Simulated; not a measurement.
Write the native input for the program that does the following.

```yaml
Task: projected density of states
Functional: LDA
Potentials_or_basis: built-in PAW
Cutoff: "420 eV (not typed: the program's choice for these potentials)"
k_mesh: 5 × 5 × 2
Occupations: fermi-dirac, width 0.05 eV
Spin: no spin polarisation
```

The system is SiTe2.

```
Te Si
1.0
     3.80047    0.00000    0.00000
    -1.90024    3.29130    0.00000
     0.00000    0.00000    7.07909
Te Si
2 1
Direct
  0.66667 0.33333 0.22659
  0.33333 0.66667 0.77341
  0.00000 0.00000 0.00000
```

The cell comes from a database or a generator and needn't be the stable form of this composition.

One way to write it, as run:

input.yaml

```yaml
crystal:
  lattice:
    - [3.8004703723, 0.0, 0.0]
    - [-1.9002351861, 3.2913038887, 0.0]
    - [0.0, 0.0, 7.0790864]
  atoms:
    - { symbol: Te, position: [0.6666666667, 0.3333333333, 0.2265916] }
    - { symbol: Te, position: [0.3333333333, 0.6666666667, 0.7734084] }
    - { symbol: Si, position: [0.0, 0.0, 0.0] }
hamiltonian:
  xc: lda
  pseudopotentials: { kind: paw }
kpoints:
  mp_grid: { grid: [5, 5, 2] }
scf:
  occupations: { method: fermi_dirac, width: 0.05 }
  n_extra_bands: 7
output:
  forces: true
  stress: true
  eigenvalues: true
  dos: { projected: true, de: 0.05, nscf_kmesh: { grid: [8, 8, 3] } }
```

Potentials or basis: built-in PAW.

Run with:

```bash
$ dft run input.yaml --threads 2 --pin off --max-ram 5632MiB --backend cpu --events-out ev --progress --plain --runs-dir out
```

Results of the run:

```json
{
  "Pressure": "-2.4 GPa",
  "Largest force": "0.006 eV/Å",
  "Band gap on the k mesh": "none (metal or under the smearing width)",
  "Density of states at the Fermi level": "1.37 states/eV per cell"
}
```

Caveat: the k mesh is coarse (spacing up to 0.44 Å⁻¹), so the values aren't converged; the PAW data sets come from PBE, with cores solved anew for the run's functional, which leaves a small shift of forces and pressure; the density of states is complete only up to the lowest level of the last band computed.

Wall time 0.76 s on 2 threads of AMD EPYC 9R45 96-Core Processor (Zen 5), with other jobs on the host, peak memory 0.36 GiB.
